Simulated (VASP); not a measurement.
**ZrS under changes of volume**

One of the cells (20.278 Å³/atom); the others are scaled copies at fixed shape and fractional positions:

```xyz
4
Lattice="3.5735 0.0000 0.0000 0.0000 3.5735 0.0000 0.0000 0.0000 6.3518" Properties=species:S:1:pos:R:3 pbc="T T T"
Zr    1.7868    0.0000    5.1449
Zr    0.0000    1.7868    1.2068
S     1.7868    0.0000    1.9691
S     0.0000    1.7868    4.3827
```

| Item | Value |
| --- | --- |
| Program | VASP 6.6.1 |
| Functional | PBE |
| Potentials or basis | VASP PAW PBE potentials, release 64 (Zr_sv, S) |
| Cutoff | 520 eV |
| k mesh | 8 × 8 × 4 |
| Occupations | fermi-dirac, width 0.05 eV |
| Spin | no spin polarisation |

```csv
volume (Å³/atom),energy over the lowest point (meV/atom),pressure (GPa),largest force (eV/Å)
18.688,0.00,0.6,0.778
19.085,1.49,-1.9,0.725
19.483,9.01,-4.2,0.675
20.278,39.65,-8.1,0.588
20.676,61.66,-9.7,0.549
21.073,?,?,?
```

What does the run at 21.073 Å³/atom give?

Energy over the lowest point 87.51 meV/atom; pressure -11.2 GPa; largest force 0.513 eV/Å.

Worked out: A Birch-Murnaghan fit of order 3 (a polynomial in V^(-2/3)) to the other rows has its minimum at 18.79 Å³/atom with B0 = V·E''(V) = 125 GPa and B' = 4.5 at fixed shape and positions, which overstates the stiffness. It gives 87.42 meV/atom at 21.073 Å³/atom, against the run's 87.51, and -dE/dV = -11.1 GPa, against -11.2.

Energies are extrapolated to zero smearing.

Cost: 6 timed runs behind this (PBE equation of state; inputs of 4 atoms) needed 61 to 85 s of wall time each (median 67 s), on one MPI rank of Intel Xeon Platinum 8488C (Sapphire Rapids). Launch command: `mpirun -np 1 vasp_std > vasp.out`. The hosts were shared, so the times are rough.
